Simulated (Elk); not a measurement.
A run of Elk 11.2.3 (patched build):

The input elk.in:

```
tasks
  0
  33
  43
  53

xctype
  20

rgkmax
  8.0

gmaxvr
  14.0

lmaxapw
  9

lmaxo
  8

nrmtscf
  1.5

nempty
  8

epspot
  1e-06

epsengy
  1e-05

maxscl
  120

stype
  3

swidth
  0.001837466

tforce
  .true.

plot3d
  0 0 0
  1 0 0
  0 1 0
  0 0 1
  13 13 128

tshift
  .false.

sppath
  './'

avec
  4.83050093867 0.00000000000 0.00000000000
  -2.41525046933 4.18333652589 0.00000000000
  0.00000000000 0.00000000000 48.06632937235

atoms
  1
  'Cu.in'
  6
  0.6666666667 0.3333333333 0.2948622481   0.000 0.000 0.000
  0.3333333333 0.6666666667 0.3769173488   0.000 0.000 0.000
  0.0000000000 0.0000000000 0.4589724496   0.000 0.000 0.000
  0.6666666667 0.3333333333 0.5410275504   0.000 0.000 0.000
  0.3333333333 0.6666666667 0.6230826512   0.000 0.000 0.000
  0.0000000000 0.0000000000 0.7051377519   0.000 0.000 0.000

ngridk
  8 8 1
```

File Cu.in:

```
 'Cu'                                       : spsymb
 'copper'                                   : spname
  -29.0000                                  : spzn
   115837.2717                              : spmass
  0.371391E-06    2.2600    42.9740    500    : rminsp, rmt, rmaxsp, nrmt
  10                                        : nstsp
   1   0   1   2.00000  T                   : nsp, lsp, ksp, occsp, spcore
   2   0   1   2.00000  T
   2   1   1   2.00000  T
   2   1   2   4.00000  T
   3   0   1   2.00000  T
   3   1   1   2.00000  F
   3   1   2   4.00000  F
   3   2   2   4.00000  F
   3   2   3   6.00000  F
   4   0   1   1.00000  F
   1                                        : apword
    0.1500   0  F                           : apwe0, apwdm, apwve
   0                                        : nlx
   5                                        : nlorb
   0   2                                    : lorbl, lorbord
    0.1500   0  F                           : lorbe0, lorbdm, lorbve
    0.1500   1  F
   1   2                                    : lorbl, lorbord
    0.1500   0  F                           : lorbe0, lorbdm, lorbve
    0.1500   1  F
   2   2                                    : lorbl, lorbord
    0.1500   0  F                           : lorbe0, lorbdm, lorbve
    0.1500   1  F
   1   2                                    : lorbl, lorbord
    0.1500   0  F                           : lorbe0, lorbdm, lorbve
   -2.6152   0  T
   2   2                                    : lorbl, lorbord
    0.1500   0  F                           : lorbe0, lorbdm, lorbve
   -0.1918   0  T
```

Potentials or basis: APW+lo.

Command:

```console
$ OMP_NUM_THREADS=8 elk
```

Hardware: 8 threads of Arm Neoverse V2 (shared host).

Task: Estimate the wall time of this run.

Result: Wall time 81 s on 8 threads of Arm Neoverse V2, with other jobs on the host, peak memory 0.66 GiB. Counts: scf iterations 29, k points 10, basis 877.
